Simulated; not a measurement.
This input for TiSb2 was spoiled on purpose:

```yaml
crystal:
  lattice:
    - [-3.3701026788, 3.3701026788, 2.8891736761]
    - [3.3701026788, -3.3701026788, 2.8891736761]
    - [3.3701026788, 3.3701026788, -2.8891736761]
  atoms:
    - { symbol: Ti, position: [0.25, 0.25, 0.0] }
    - { symbol: Ti, position: [0.75, 0.75, 0.0] }
    - { symbol: Sb, position: [0.6525536977, 0.1525536977, 0.8051073954] }
    - { symbol: Sb, position: [0.1525536977, 0.3474463023, 0.5] }
    - { symbol: Sb, position: [0.3474463023, 0.8474463023, 0.1948926046] }
    - { symbol: Sb, position: [0.8474463023, 0.6525536977, 0.5] }
basis:
  ecutwfc: 420
  ecutrho_ratio: 4
kpoints:
  mp_grid: { grid: [6, 6, 6] }
hamiltonian:
  xc: pbe
  hubbard: { sites: [{ species: Ti, l: f, u_eff: 30.0 }] }
scf:
  occupations: { method: gaussian, width: 0.05 }
  max_iter: 100
output:
  forces: true
  stress: true
```

Launched as:
```sh
dft run input.yaml --threads 4 --pin off --max-ram 7168MiB --backend cpu --events-out ev --progress --plain --runs-dir out
```

Problem. What is wrong with it?

Solution. A U on a shell that isn't there. Against the sound input: hamiltonian.hubbard: {"sites": [{"species": "Ti", "l": "f", "u_eff": 30.0}]} (the cap on iterations is only a precaution).

What the program printed:

```
Error: inconsistent input (hamiltonian.hubbard.sites[].l, hamiltonian.hubbard.sites[].shell): the file of Ti doesn't list 4f, and it can't be added: PBE doesn't bind the shell 4f of the free atom, whose level lies at +1.05 eV. Type an atom or ion with it (hamiltonian.pseudopotentials.projection_atoms), take another file or name another shell
```

The input was refused before any iteration. Cost: 0.08 s on 4 threads of Intel(R) Xeon(R) 6975P-C (Granite Rapids) (shared host), peak memory 0.1 GiB. The run before the change (PBE, 420 eV, 6×6×6 mesh) gave:

```tsv
run	P (GPa)	gap on the mesh (eV)	cell moment (μB)	largest force component (eV/Å)
sound	0.0	metal	–	0.000
```

The chain of runs began from a measured cell (COD), expanded in volume.
